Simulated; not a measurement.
# Si (C2/m), an elastic constant from a strain scan

Method: DFT PBE, scalar-relativistic, plane waves, PAW. Settings: plane waves to 420 eV, k-mesh 10×10×6 (Γ-centred), Gaussian smearing 0.03 eV. No spin polarisation. Energies are free energies at this smearing, counted from the undisturbed cell; pressure is positive in compression.

Reference structure (relaxed at this level; this form isn't the usual structure):

```xyz
8
Lattice="6.9566 -1.9335 -0.0050 6.9566 1.9335 -0.0050 -0.7560 0.0000 6.3199" Properties=species:S:1:pos:R:3 pbc="T T T"
Si    0.1137    0.0000    5.5238
Si   13.0437    0.0000    0.7862
Si    7.2866    0.0000    4.1254
Si    5.8707    0.0000    2.1846
Si    2.9189    0.0000    0.3585
Si   10.2384    0.0000    5.9514
Si    9.6726    0.0000    3.6937
Si    3.4847    0.0000    2.6162
```

The cell is strained by ε times the Voigt pattern (1, -1, 0, 0, 0, 0) (xx, yy, zz, yz, xz, xy; engineering shear) with fractional coordinates fixed. The cell holds 8 atoms in V0 = 170.00 Å³. The stress column is τ = (1/V0) dE/dε, got from the stress tensor σ (compression positive) at each point as −det(1 + εP) σ : P(1 + εP)⁻¹, with P the pattern as a tensor.

| ε | ΔE (meV/atom) | τ (GPa) |
| --- | --- | --- |
| -0.0300 | 20.183 | -10.115 |
| -0.0200 | 8.984 | -6.764 |
| -0.0100 | 2.253 | -3.387 |
| 0.0000 | 0.000 | -0.010 |
| 0.0100 | 2.228 | 3.370 |
| 0.0200 | 8.946 | 6.763 |
| 0.0300 | 20.177 | 10.175 |
| 0.0350 | 27.494 | 11.892 |
| 0.0400 | ? | ? |

Problem. Which combination of elastic constants does this scan measure, and how large is it?

Solution. For small ε, τ = τ0 + Kε with K = pᵀCp, which for this pattern is C11 + C22 − 2 C12 in the Cartesian frame shown. The parabola through τ at ε = -0.0100, 0 and 0.0100 has slope K = 338 GPa at zero. The energies per cell, E = NΔE, of the same two points give K = 2[E(ε₊)/ε₊ − E(ε₋)/ε₋]/[(ε₊ − ε₋)V0] = 338 GPa, in agreement. These are clamped-ion values.

Problem. Predict the withheld row at ε = 0.0400 from the harmonic law, and compare.

Solution. ΔE = V0(τ0 ε + Kε²/2)/N = 35.795 meV/atom and τ = 13.50 GPa. The calculation gives 35.952 meV/atom and 13.62 GPa, a miss of 0.4 % of the harmonic energy, so the harmonic law still holds here.

Forces appear on the atoms along this scan, and letting them relax would lower the energy and soften the response. The gap closes along the scan, which can put kinks into the curve.

Cost: 10 runs of about 10 core-minutes in all, on Intel Xeon Processor @ 2.70GHz (shared hosts).